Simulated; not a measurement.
**GdSF: what a change of basis.ecutwfc, hamiltonian.xc, scf.algorithm does**

All numbers are calculated (PBE, collinear spin, no spin-orbit coupling; PAW set soft_2, 420 eV, k-mesh 6×6×4), not measured. These are the settings of the reference run.

Cell:

```
CELL_PARAMETERS angstrom
3.84948 0.00000 0.00000
0.00000 3.84948 0.00000
0.00000 0.00000 6.91442
ATOMIC_POSITIONS crystal
Gd 0.50000 0.00000 0.23029
Gd 0.00000 0.50000 0.76971
S 0.50000 0.00000 0.64442
S 0.00000 0.50000 0.35558
F 0.00000 0.00000 0.00000
F 0.50000 0.50000 0.00000
```

The reference run of this cell is solved again as a single point with these keys changed:

| key | reference run | changed run |
| --- | --- | --- |
| basis.ecutwfc | 420 | 51.4 Ry |
| hamiltonian.xc | pbe | r2scan |
| scf.algorithm | not typed | density_mixing |

Q: How does the changed run end?

A: 

```
               quantity  reference run  changed run
         pressure (GPa)            0.0         -1.7
   largest force (eV/Å)           0.00         0.17
   gap on the mesh (eV)           1.10         1.43
moment of the cell (μB)          14.00        14.00
```

The Hamiltonian isn't the same, so energies aren't compared. It took 24 iterations.

Caveats: the reference run: Gd without a U keeps its half-filled shell, but its 4f levels lie too near the Fermi level; the reference run: open f or d shells may hold a state above the lowest; a single point, atoms not relaxed again; semilocal functionals make gaps too small and can close them.

Time and hardware: of two timed runs behind this (inputs of 6 atoms), the shorter needed 13 s of wall time and the longer 14 s, on 8 threads of AMD EPYC 7R43 (Zen 3). Among them: PBE cell relaxation, 13 s. Launch command: `dft run input.yaml --threads 8 --pin off --max-ram 14336MiB --backend cpu --events-out ev --progress --plain --runs-dir out`. The hosts were shared, and the program was a development build.
